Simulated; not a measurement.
# InGa3N4: the cost of one run

Method: DFT PBE, scalar-relativistic, plane waves, PAW.

1 further run of the same task is left out (set aside as unsound or not needed).

### Step 1. The structure to begin with

The structure is trigonal, space group P3m1 (No. 156). The conventional cell has a = 3.303 Å, b = 3.303 Å, c = 10.831 Å, α = 90.00°, β = 90.00°, γ = 120.00°. Around In (site symmetry 3m) lie 4 N at 2.10 to 2.20 Å. Ga (site symmetry 3m) is surrounded by 4 N at 1.95 to 2.01 Å. Ga (site symmetry 3m) has 4 N at 1.97 to 2.01 Å as nearest neighbours. N (site symmetry 3m) has 1 Ga at 1.95 Å and 3 In at 2.10 Å as nearest neighbours. N (site symmetry 3m) is surrounded by 4 Ga at 1.97 to 2.01 Å. Around N (site symmetry 3m) lie 3 Ga at 2.01 Å and 1 In at 2.20 Å.

As a file:

```xyz
8
Lattice="3.3033 0.0000 0.0000 -1.6517 2.8608 0.0000 0.0000 0.0000 10.8306" Properties=species:S:1:pos:R:3 pbc="T T T"
In    0.0000    0.0000   10.8122
Ga    1.6517    0.9536    2.8072
Ga    1.6517    0.9536    7.9934
Ga    0.0000    0.0000    5.3990
N     1.6517    0.9536    0.8619
N     1.6517    0.9536    6.0228
N     0.0000    0.0000    3.4292
N     0.0000    0.0000    8.6156
```

It goes back to an entry of the Materials Project, which need not be the stable form.

It is the result of an earlier relaxation at this level (volume 12.79 Å³/atom; gap on the mesh: 0.59 eV).

### Step 2. What is varied

The energy is mapped over two normal modes frozen in (zone-centre modes of the cell shown).

- amplitude of mode 10 (192 cm⁻¹), largest displacement: 5 values from −0.094 to 0.094 Å
- amplitude of mode 21 (529 cm⁻¹), largest displacement: 5 values from −0.122 to 0.122 Å

Nothing else is relaxed (the cell and all other modes fixed). Energies count from the relaxed high-symmetry cell. Points are written as (first, second).

The modes come from a phonon run on the reference cell, made beforehand.

The patterns, per unit of each coordinate (Å):

| atom | x1 | y1 | z1 | x2 | y2 | z2 |
| --- | --- | --- | --- | --- | --- | --- |
| In1 | 0.000 | 0.000 | 0.967 | 0.000 | -0.110 | 0.000 |
| Ga2 | 0.000 | 0.000 | -0.102 | 0.000 | -0.002 | 0.000 |
| Ga3 | 0.000 | 0.000 | -0.350 | 0.000 | 0.007 | 0.000 |
| Ga4 | 0.000 | 0.000 | -1.000 | 0.000 | -0.002 | 0.000 |
| N5 | 0.000 | 0.000 | 0.355 | 0.000 | 1.000 | 0.000 |
| N6 | 0.000 | 0.000 | -0.706 | 0.000 | 0.011 | 0.000 |
| N7 | 0.000 | 0.000 | -0.635 | 0.000 | -0.074 | 0.000 |
| N8 | 0.000 | 0.000 | 0.285 | 0.000 | -0.049 | 0.000 |

### Step 3. Point (−0.047 Å, −0.122 Å)

input.yaml reads:

```yaml
crystal:
  lattice:
    - [3.3033186128, 0.0, 0.0]
    - [-1.6516593064, 2.8607578355, 0.0]
    - [0.0, 0.0, 10.8305851611]
  atoms:
    - { symbol: In, position: [0.0023503814, 0.0047007627, 0.9941029434] }
    - { symbol: Ga, position: [0.6667135838, 0.3334271676, 0.2596317947] }
    - { symbol: Ga, position: [0.6665205654, 0.3330411307, 0.7395576566] }
    - { symbol: Ga, position: [3.41071e-05, 6.82143e-05, 0.5028315951] }
    - { symbol: "N", position: [0.6453436455, 0.2906872909, 0.0780424462] }
    - { symbol: "N", position: [0.6664273245, 0.332854649, 0.5591533596] }
    - { symbol: "N", position: [0.0015716338, 0.0031432675, 0.3193778052] }
    - { symbol: "N", position: [0.0010481494, 0.0020962988, 0.7942476284] }
basis:
  ecutwfc: 520.0
kpoints:
  mp_grid: { grid: [12, 12, 4] }
hamiltonian:
  xc: pbe
scf:
  occupations: { method: gaussian, width: 0.05 }
output:
  forces: true
  stress: true
  eigenvalues: true
```

Started as:

```console
> dft run input.yaml --threads 2 --pin off --max-ram 4096MiB --backend cpu --events-out ev --progress --plain --runs-dir out
```

What time and memory should one allow on 2 threads of Arm Neoverse V1, shared host?

About 45 s, with a peak of 0.9 GiB.
